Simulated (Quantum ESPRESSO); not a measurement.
The system is YTl.

```
Tl Y
1.0
     3.75100    0.00000    0.00000
     0.00000    3.75100    0.00000
     0.00000    0.00000    3.75100
Tl Y
1 1
Cartesian
  0.0000 0.0000 0.0000
  1.8755 1.8755 1.8755
```

| Property | Result |
| --- | --- |
| Program | Quantum ESPRESSO 7.5 |
| Task | single point |
| Functional | PBE |
| Potentials or basis | SSSP 1.3 efficiency PBE |
| Cutoff | 748 eV |
| Density cutoff | 5987 eV |
| k mesh | 7 × 7 × 7 |
| Occupations | fermi-dirac, width 0.05 eV |
| Spin | no spin polarisation |

On this cell: pressure 2.2 GPa; largest force zero by symmetry; band gap on the k mesh none (metal or under the smearing width).

The same run follows on a disturbed copy (atoms moved at random, drawn with an rms of 0.05 Å):

```
Tl Y
1.0
     3.75100    0.00000    0.00000
     0.00000    3.75100    0.00000
     0.00000    0.00000    3.75100
Tl Y
1 1
Direct
  0.01095 0.99504 0.00768
  0.49402 0.50388 0.49435
```

Q: What changes?

A: The energy (extrapolated to zero smearing) moves by +4.3 meV/atom; pressure 2.2 GPa; largest force 0.204 eV/Å; band gap on the k mesh none (metal or under the smearing width).

Forces on the atoms (eV/Å):
```
Tl  -0.148  0.077 -0.117
Y    0.148 -0.077  0.117
```

Stress tensor (GPa, compression positive):
```
 2.22 -0.06  0.10
-0.06  2.26 -0.05
 0.10 -0.05  2.24
```

Of two timed runs behind this (PBE single point; inputs of 2 atoms), the shorter took 32 s of wall time and the longer 2.3 min, on one thread of Arm Neoverse V1. Launch command of the longer: `OMP_NUM_THREADS=1 pw.x -in pw.in > pw.out`. The hosts were shared, so the times are rough.
